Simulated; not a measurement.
A run of the program is set up as follows.

Contents of input.yaml:

```yaml
crystal:
  lattice:
    - [4.198, 0.0, 0.0]
    - [0.0, 4.198, 0.0]
    - [0.0, 0.0, 4.198]
  atoms:
    - { symbol: Tl, position: [0.0, 0.0, 0.0] }
    - { symbol: I, position: [0.5, 0.5, 0.5] }
hamiltonian:
  xc: pbe
  pseudopotentials: { kind: paw }
  dispersion: d3bjatm
kpoints:
  mp_grid: { grid: [6, 6, 6] }
scf:
  occupations: { method: fermi_dirac, width: 0.05 }
output:
  forces: true
  stress: true
  eigenvalues: true
  write_density: true
  write_potential: true
  elf: true
  volumetric_format: npy
relax:
  f_tol: 0.01
  max_steps: 40
  cell: { stress_tol: 0.05 }
```

Potentials or basis: built-in PAW.

Launch:

```console
$ dft run input.yaml --threads 2 --pin off --max-ram 5632MiB --backend cpu --events-out ev --progress --plain --runs-dir out
```

(1) Predict the relaxed volume.

(2) Estimate the relaxed cell.

Answers

(1) 37.05 Å³/atom.

(2) a = 4.200 Å, b = 4.200 Å, c = 4.200 Å, α = 90.00°, β = 90.00°, γ = 90.00°.

Caveat: spin-orbit coupling is left out, which as a rule narrows the gap of such compounds by several tenths of an eV.

Cost: the run behind this (2 atoms in its input) took 2 s of wall time on 2 threads of Intel Xeon 6975P-C (Granite Rapids), with a peak memory of 0.41 GiB. The host was shared, so the time is rough. The program was a development build.
